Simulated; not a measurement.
Ti2O: the effect of functional

The system is Ti2O.

```xyz
3
Lattice="2.8998 0.0000 0.0000 -1.4499 2.5113 0.0000 0.0000 0.0000 4.6814" Properties=species:S:1:pos:R:3 pbc="T T T"
Ti    0.0000    1.6742    3.3765
Ti    1.4499    0.8371    1.3049
O     0.0000    0.0000    0.0000
```

The cell isn't the ideal one: volume scaled by 0.98.

Alike in all runs:

```yaml
Program: an electronic-structure code
Task: single point
Potentials_or_basis: all-electron LAPW, scalar-relativistic
Basis_error_allowed: 0.002 eV/atom
k_mesh: 10 × 10 × 6
Occupations: fermi-dirac, width 0.05 eV
Spin: no spin polarisation
```

Task: One run gave: pressure 13.8 GPa; largest force 1.06 eV/Å. Which functional did it use?
A. PBEsol
B. LDA
C. r2SCAN

Result: C.

```csv
functional,cutoff,pressure (GPa),largest force (eV/Å)
LDA,322 eV (chosen from the basis error),2.7,1.46
PBEsol,323 eV (chosen from the basis error),9.0,1.35
r2SCAN,323 eV (chosen from the basis error),13.8,1.06
```

Caveats: forces of over 1 eV/Å show positions far from the minimum, so gaps and moduli don't describe the material at rest.

Wall time of the runs with 3 atoms in the input: LDA single point, 13 s; r2SCAN single point, 14 s; PBEsol single point, 14 s. They ran on 2 threads of Arm Neoverse V1. The times give a sense of scale, and aren't a controlled comparison. The hosts were shared, so the times are rough. The program was a development build.
